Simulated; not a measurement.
## Straining VIr

All numbers below come from DFT PBE, scalar-relativistic, plane waves, PAW. Run with 420 eV cutoff, 16×16×12 k-mesh, Gaussian smearing of 0.10 eV, no spin polarisation.

Starting point, cell and atoms relaxed:

```
CELL_PARAMETERS angstrom
2.75224 0.00000 0.00000
0.00000 2.75224 0.00000
0.00000 0.00000 3.66740
ATOMIC_POSITIONS crystal
V 0.50000 0.50000 0.50000
Ir 0.00000 0.00000 0.00000
```

Deformation: all cell vectors scaled alike, the atoms relaxed, all within the symmetry that the strain leaves. Energies are extrapolated to zero smearing. Stress is positive in compression, on the Cartesian axes of the cell above.

Spin–orbit coupling is left out, which can shift energies with elements as heavy as these.

```csv
strain (%),ΔE (meV/atom),a (Å),b (Å),c (Å),σxx (GPa),σyy (GPa),σzz (GPa)
-4.5,255.1,2.628,2.628,3.502,51.70,51.70,52.11
-3.0,?,2.670,2.670,3.557,?,?,?
-1.5,25.3,2.711,2.711,3.612,13.77,13.77,13.93
+0.0,0.0,2.752,2.752,3.667,0.01,0.01,0.04
+1.5,22.9,2.794,2.794,3.722,-11.01,-11.01,-11.08
+3.0,86.8,2.835,2.835,3.777,-19.73,-19.73,-19.90
+4.5,?,2.876,2.876,3.832,?,?,?
```

**Question.** Fill in the row at -3.0 %.

**Answer.** ΔE 107.2 meV/atom; σxx 30.79 GPa; σyy 30.79 GPa; σzz 31.09 GPa.

**Question.** Fill in the row at +4.5 %.

**Answer.** ΔE 185.1 meV/atom; σxx -26.52 GPa; σyy -26.52 GPa; σzz -26.78 GPa.

Run times: 7 of the runs behind this (PBE single point; inputs of 2 atoms) took 3.6 to 8.6 s of wall time each (median 4.2 s), on one thread (processor not recorded). Launch command of the longest: `dft run input.yaml --threads 1 --pin off --max-ram 1331MiB --backend cpu --events-out ev --progress --plain --runs-dir out`. The program was a development build.
